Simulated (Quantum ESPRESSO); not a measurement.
# TmP (Fm-3m) in Quantum ESPRESSO: single point with PBE

Aim: the single point of TmP with PBE.

All numbers are computed with Quantum ESPRESSO 7.5; they aren't measurements. Logs are shortened: lines on timing, memory, paths and dates and some standing lists are left out, and cuts for length are marked.

### Step 1. Starting point

It takes space group Fm-3m (No. 225, cubic). Conventional cell: a = 5.576 Å, b = 5.576 Å, c = 5.576 Å, α = 90.00°, β = 90.00°, γ = 90.00°. Around Tm (site symmetry m-3m) lie 6 P at 2.79 Å. Around P (site symmetry m-3m) lie 6 Tm at 2.79 Å.

The cell comes from a database or a generator and needn't be the stable form of this composition.

### Step 2. Single point, PBE, collinear spin, ferromagnetic start

The input, run.py:

```python
import numpy as np
from ase.calculators.espresso import Espresso, EspressoProfile
from ase.io import read

atoms = read('TmP.cif')
atoms.set_initial_magnetic_moments([2.0, 0.0])

input_data = {
    'control': {'calculation': 'scf', 'prefix': 'pwscf', 'outdir': './tmp', 'tprnfor': True, 'tstress': True, 'disk_io': 'nowf'},
    'system': {'ecutwfc': 55.0, 'ecutrho': 440.0, 'nbnd': 24, 'occupations': 'smearing', 'smearing': 'fd', 'degauss': 0.00367493, 'nspin': 2},
    'electrons': {'conv_thr': 4e-10, 'electron_maxstep': 120, 'mixing_beta': 0.3},
}
pseudopotentials = {'P': 'P.pbe-n-rrkjus_psl.1.0.0.UPF', 'Tm': 'Tm.paw.z_23.atompaw.wentzcovitch.v1.2.upf'}
profile = EspressoProfile(command='pw.x', pseudo_dir='pseudo')
dft = Espresso(profile=profile, input_data=input_data, pseudopotentials=pseudopotentials, kpts=(8, 8, 8), koffset=(0, 0, 0))
atoms.calc = dft

print(f'energy {atoms.get_potential_energy():.8f} eV')
print('forces (eV/A)')
print(np.round(atoms.get_forces(), 6))
print('stress (eV/A^3, Voigt)')
print(np.round(atoms.get_stress(), 8))
print(f'Fermi level {dft.get_fermi_level():.4f} eV')
```

The input, TmP.cif:

```cif
data_TmP
_cell_length_a 3.94259438
_cell_length_b 3.94259438
_cell_length_c 3.94259438
_cell_angle_alpha 60.00000000
_cell_angle_beta 60.00000000
_cell_angle_gamma 60.00000000
_space_group_name_H-M_alt 'P1'
_space_group_name_Hall 'P 1'
_space_group_IT_number 1
loop_
_space_group_symop_operation_xyz
'x,y,z'
loop_
_atom_site_label
_atom_site_type_symbol
_atom_site_symmetry_multiplicity
_atom_site_Wyckoff_symbol
_atom_site_fract_x
_atom_site_fract_y
_atom_site_fract_z
_atom_site_occupancy
Tm1 Tm 1 a 0.0000000000 0.0000000000 0.0000000000 1
P1 P 1 a 0.5000000000 0.5000000000 0.5000000000 1
```

Potentials or basis: SSSP 1.3 efficiency PBE.

Run with:

```bash
$ OMP_NUM_THREADS=1 python run.py
```

Log:

```text
energy -13069.34449577 eV
forces (eV/A)
[[ 0.  0. -0.]
 [ 0.  0.  0.]]
stress (eV/A^3, Voigt)
[-0.00989958 -0.00989958 -0.00989223 -0.         -0.          0.        ]
Fermi level 11.7052 eV
```

espresso.pwi:

```text
&CONTROL
   calculation      = 'scf'
   tstress          = .true.
   tprnfor          = .true.
   outdir           = './tmp'
   prefix           = 'pwscf'
   disk_io          = 'nowf'
   pseudo_dir       = 'pseudo'
/
&SYSTEM
   nbnd             = 24
   ecutwfc          = 55.0
   ecutrho          = 440.0
   occupations      = 'smearing'
   degauss          = 0.00367493
   smearing         = 'fd'
   nspin            = 2
   starting_magnetization(1) = 2.0
   starting_magnetization(2) = 0.0
   ntyp             = 2
   nat              = 2
   ibrav            = 0
/
&ELECTRONS
   electron_maxstep = 120
   conv_thr         = 4e-10
   mixing_beta      = 0.3
/
&IONS
/
&CELL
/
&FCP
/
&RISM
/
ATOMIC_SPECIES
Tm  168.93422 Tm.paw.z_23.atompaw.wentzcovitch.v1.2.upf
P  30.973761998 P.pbe-n-rrkjus_psl.1.0.0.UPF

K_POINTS automatic
8 8 8  0 0 0

CELL_PARAMETERS angstrom
3.94259438000000 0.00000000000000 0.00000000000000
1.97129719000000 3.41438688989776 0.00000000000000
1.97129719000000 1.13812896329925 3.21911483125487

ATOMIC_POSITIONS angstrom
Tm  0.0000000000 0.0000000000 0.0000000000  
P  3.9425943800 2.2762579266 1.6095574156
```

espresso.pwo:

```text
This program is part of the open-source Quantum ESPRESSO suite
     for quantum simulation of materials; please cite
         "P. Giannozzi et al., J. Phys.:Condens. Matter 21 395502 (2009);
         "P. Giannozzi et al., J. Phys.:Condens. Matter 29 465901 (2017);
         "P. Giannozzi et al., J. Chem. Phys. 152 154105 (2020);
     in publications or presentations arising from this work. More details at

Warning: card &CELL ignored
Warning: card &FCP ignored
Warning: card &RISM ignored

     file Tm.paw.z_23.atompaw.wentzcovitch.v1.2.upf: wavefunction(s)  6S 0P 5D 0D 4F 0F renormalized
     Message from routine setup:
     using ibrav=0 with symmetry is DISCOURAGED, use correct ibrav instead

     G-vector sticks info
     --------------------
     sticks:   dense  smooth     PW     G-vecs:    dense   smooth      PW
     Sum        1675     847    253                45671    16145    2733

     Using Slab Decomposition

     bravais-lattice index     =            0
     lattice parameter (alat)  =       7.4504  a.u.
     unit-cell volume          =     292.4340 (a.u.)^3
     number of atoms/cell      =            2
     number of atomic types    =            2
     number of electrons       =        28.00
     number of Kohn-Sham states=           24
     kinetic-energy cutoff     =      55.0000  Ry
     charge density cutoff     =     440.0000  Ry
     scf convergence threshold =      4.0E-10
     mixing beta               =       0.3000
     number of iterations used =            8  plain     mixing
     Exchange-correlation= PBE
                           (   1   4   3   4   0   0   0)

     celldm(1)=   7.450424  celldm(2)=   0.000000  celldm(3)=   0.000000
     celldm(4)=   0.000000  celldm(5)=   0.000000  celldm(6)=   0.000000

     crystal axes: (cart. coord. in units of alat)
               a(1) = (   1.000000   0.000000   0.000000 )
               a(2) = (   0.500000   0.866025   0.000000 )
               a(3) = (   0.500000   0.288675   0.816497 )

     reciprocal axes: (cart. coord. in units 2 pi/alat)
               b(1) = (  1.000000 -0.577350 -0.408248 )
               b(2) = (  0.000000  1.154701 -0.408248 )
               b(3) = (  0.000000  0.000000  1.224745 )

     PseudoPot. # 1 for Tm read from file:
     Tm.paw.z_23.atompaw.wentzcovitch.v1.2.upf
     Pseudo is Projector augmented-wave + core cor, Zval = 23.0
     Generated using ATOMPAW code
     Shape of augmentation charge: BESSEL
     Using radial grid of 1116 points,  8 beta functions with:
                l(1) =   0
                l(2) =   0
                l(3) =   1
                l(4) =   1
                l(5) =   2
                l(6) =   2
                l(7) =   3
                l(8) =   3
     Q(r) pseudized with 0 coefficients

     PseudoPot. # 2 for P  read from file:
     P.pbe-n-rrkjus_psl.1.0.0.UPF
     Pseudo is Ultrasoft + core correction, Zval =  5.0
     Generated using "atomic" code by A. Dal Corso  v.5.1
     Using radial grid of 1147 points,  6 beta functions with:
                l(1) =   0
                l(2) =   0
                l(3) =   1
                l(4) =   1
                l(5) =   2
                l(6) =   2
     Q(r) pseudized with 0 coefficients

     atomic species   valence    mass     pseudopotential
     Tm               23.00   168.93422     Tm( 1.00)
     P                 5.00    30.97376     P ( 1.00)

     Starting magnetic structure
     atomic species   magnetization
     Tm              0.087
     P               0.000

     12 Sym. Ops., with inversion, found

   Cartesian axes

     site n.     atom                  positions (alat units)
         1        Tm     tau(   1) = (   0.0000000   0.0000000   0.0000000  )
         2        P      tau(   2) = (   1.0000000   0.5773503   0.4082483  )

     number of k points=    65  Fermi-Dirac smearing, width (Ry)=  0.0037
                       cart. coord. in units 2pi/alat
        k(    1) = (   0.0000000   0.0000000   0.0000000), wk =   0.0019531
        k(    2) = (   0.0000000   0.0000000   0.1530931), wk =   0.0039062
        k(    3) = (   0.0000000   0.0000000   0.3061862), wk =   0.0039062
        k(    4) = (   0.0000000   0.0000000   0.4592793), wk =   0.0039062
        k(    5) = (   0.0000000   0.0000000  -0.6123724), wk =   0.0019531
        k(    6) = (   0.0000000   0.1443376  -0.0510310), wk =   0.0117188
[... 57 lines left out ...]
        k(   64) = (   0.2500000  -0.5773503  -0.5613414), wk =   0.0234375
        k(   65) = (   0.2500000  -0.5773503  -0.4082483), wk =   0.0117188

     Dense  grid:    45671 G-vectors     FFT dimensions: (  50,  50,  50)

     Smooth grid:    16145 G-vectors     FFT dimensions: (  36,  36,  36)

     Generating pointlists ...
     new r_m :   0.2917 (alat units)  2.1732 (a.u.) for type    1
     new r_m :   0.2917 (alat units)  2.1732 (a.u.) for type    2

     Initial potential from superposition of free atoms

     starting charge      27.9955, renormalised to      28.0000
     Starting wfcs are   36 randomized atomic wfcs

     Self-consistent Calculation

     iteration #  1     ecut=    55.00 Ry     beta= 0.30
     Davidson diagonalization with overlap
     ethr =  1.00E-02,  avg # of iterations =  7.0

     total energy              =    -959.89275135 Ry
     estimated scf accuracy    <       0.95408303 Ry

     total magnetization       =     0.57 Bohr mag/cell
     absolute magnetization    =     0.57 Bohr mag/cell

     iteration #  2     ecut=    55.00 Ry     beta= 0.30
     Davidson diagonalization with overlap
     ethr =  3.41E-03,  avg # of iterations =  2.3

     total energy              =    -958.47952331 Ry
     estimated scf accuracy    <      24.47501667 Ry

     total magnetization       =     4.69 Bohr mag/cell
     absolute magnetization    =     4.77 Bohr mag/cell

     iteration #  3     ecut=    55.00 Ry     beta= 0.30
     Davidson diagonalization with overlap
     ethr =  3.41E-03,  avg # of iterations =  2.1

     total energy              =    -960.57948035 Ry
     estimated scf accuracy    <       0.07183124 Ry

     total magnetization       =     1.81 Bohr mag/cell
     absolute magnetization    =     1.81 Bohr mag/cell

     iteration #  4     ecut=    55.00 Ry     beta= 0.30
     Davidson diagonalization with overlap
     ethr =  2.57E-04,  avg # of iterations =  2.4

     total energy              =    -960.56310540 Ry
     estimated scf accuracy    <       0.07077180 Ry

     total magnetization       =     1.81 Bohr mag/cell
     absolute magnetization    =     1.81 Bohr mag/cell

     iteration #  5     ecut=    55.00 Ry     beta= 0.30
     Davidson diagonalization with overlap
     ethr =  2.53E-04,  avg # of iterations =  2.0

     total energy              =    -960.51815382 Ry
     estimated scf accuracy    <       0.86695623 Ry

     total magnetization       =     0.56 Bohr mag/cell
     absolute magnetization    =     0.56 Bohr mag/cell

     iteration #  6     ecut=    55.00 Ry     beta= 0.30
     Davidson diagonalization with overlap
     ethr =  2.53E-04,  avg # of iterations =  1.6

     total energy              =    -960.57885955 Ry
     estimated scf accuracy    <       0.00795475 Ry

     total magnetization       =     1.65 Bohr mag/cell
     absolute magnetization    =     1.65 Bohr mag/cell

     iteration #  7     ecut=    55.00 Ry     beta= 0.30
     Davidson diagonalization with overlap
     ethr =  2.84E-05,  avg # of iterations =  2.4

     total energy              =    -960.57870830 Ry
     estimated scf accuracy    <       0.01868699 Ry

     total magnetization       =     1.73 Bohr mag/cell
     absolute magnetization    =     1.73 Bohr mag/cell
[... 288 lines left out ...]
     total magnetization       =     1.64 Bohr mag/cell
     absolute magnetization    =     1.64 Bohr mag/cell

     iteration # 37     ecut=    55.00 Ry     beta= 0.30
     Davidson diagonalization with overlap
     ethr =  1.88E-10,  avg # of iterations =  1.0

     total energy              =    -960.57918697 Ry
     estimated scf accuracy    <       0.00000006 Ry

     total magnetization       =     1.64 Bohr mag/cell
     absolute magnetization    =     1.64 Bohr mag/cell

     iteration # 38     ecut=    55.00 Ry     beta= 0.30
     Davidson diagonalization with overlap
     ethr =  1.88E-10,  avg # of iterations =  1.0

     total energy              =    -960.57918702 Ry
     estimated scf accuracy    <       0.00000010 Ry

     total magnetization       =     1.64 Bohr mag/cell
     absolute magnetization    =     1.64 Bohr mag/cell

     iteration # 39     ecut=    55.00 Ry     beta= 0.30
     Davidson diagonalization with overlap
     ethr =  1.88E-10,  avg # of iterations =  1.0

     total energy              =    -960.57918702 Ry
     estimated scf accuracy    <       0.00000002 Ry

     total magnetization       =     1.64 Bohr mag/cell
     absolute magnetization    =     1.64 Bohr mag/cell

     iteration # 40     ecut=    55.00 Ry     beta= 0.30
     Davidson diagonalization with overlap
     ethr =  5.51E-11,  avg # of iterations =  1.4

     total energy              =    -960.57918703 Ry
     estimated scf accuracy    <       0.00000002 Ry

     total magnetization       =     1.64 Bohr mag/cell
     absolute magnetization    =     1.64 Bohr mag/cell

     iteration # 41     ecut=    55.00 Ry     beta= 0.30
     Davidson diagonalization with overlap
     ethr =  5.51E-11,  avg # of iterations =  1.0

     Magnetic moment per site  (integrated on atomic sphere of radius R)
     atom   1 (R=0.292)  charge= 20.5355  magn=  1.5482
     atom   2 (R=0.292)  charge=  3.9565  magn=  0.0549

     End of self-consistent calculation

     Number of k-points >= 100: set verbosity='high' to print the bands.

     the Fermi energy is    11.7052 ev

!    total energy              =    -960.57918703 Ry
     estimated scf accuracy    <          8.9E-11 Ry
     smearing contrib. (-TS)   =      -0.00905659 Ry
     internal energy E=F+TS    =    -960.57013044 Ry

     The total energy is F=E-TS. E is the sum of the following terms:
     one-electron contribution =    -321.60624422 Ry
     hartree contribution      =     153.98325788 Ry
     xc contribution           =     -40.02570716 Ry
     ewald contribution        =    -264.85595549 Ry
     one-center paw contrib.   =    -488.06548145 Ry

     total magnetization       =     1.64 Bohr mag/cell
     absolute magnetization    =     1.64 Bohr mag/cell

     convergence has been achieved in  41 iterations

     Forces acting on atoms (cartesian axes, Ry/au):

     atom    1 type  1   force =     0.00000000    0.00000000   -0.00000000
     atom    2 type  2   force =     0.00000000    0.00000000    0.00000000

     Total force =     0.000000     Total SCF correction =     0.000000

     Computing stress (Cartesian axis) and pressure

          total   stress  (Ry/bohr**3)                   (kbar)     P=       15.86
   0.00010782  -0.00000000   0.00000000           15.86       -0.00        0.00
   0.00000000   0.00010782   0.00000000            0.00       15.86        0.00
   0.00000000   0.00000000   0.00010774            0.00        0.00       15.85

=------------------------------------------------------------------------------=
   JOB DONE.
=------------------------------------------------------------------------------=
```

Run time: 8.8 min. Hardware: 1 thread of Arm Neoverse V1, shared host; peak memory 0.57 GiB.

What came out:

| Quantity | Value |
| --- | --- |
| Free energy | -13069.3456 eV |
| Pressure | 1.6 GPa |
| Band gap on the k mesh | none (metal or under the smearing width) |
| Net moment | 1.64 μB per cell |
| Absolute moment | 1.64 μB per cell |
| Site moments | Tm +1.55; P +0.05 μB |
| Valence electrons inside the program's atomic spheres | Tm 20.54; P 3.96 |

Caveat: the magnetic or orbital state may not be the lowest; spin-orbit coupling is left out, which moves the levels of the heavy elements; without U or exact exchange the f levels are misplaced, which can close gaps and shift moments and volumes. The state reached can hang on the start; a lower one may exist.

### Step 3. For comparison

An earlier run on the cell as given: functional PBE; potentials or basis SSSP 1.3 efficiency PBE; cutoff 748 eV; density cutoff 5987 eV; k mesh 8 × 8 × 8; occupations fermi-dirac, width 0.05 eV; collinear spin, ferromagnetic start; starting moments [2.0, 0.0] μB.

- Pressure: 1.7 GPa
- Band gap on the k mesh: none (metal or under the smearing width)
- Net moment: 1.66 μB per cell
- Absolute moment: 1.67 μB per cell
- Site moments: Tm +1.60; P +0.04 μB
- Valence electrons inside the program's atomic spheres: Tm 20.52; P 3.96
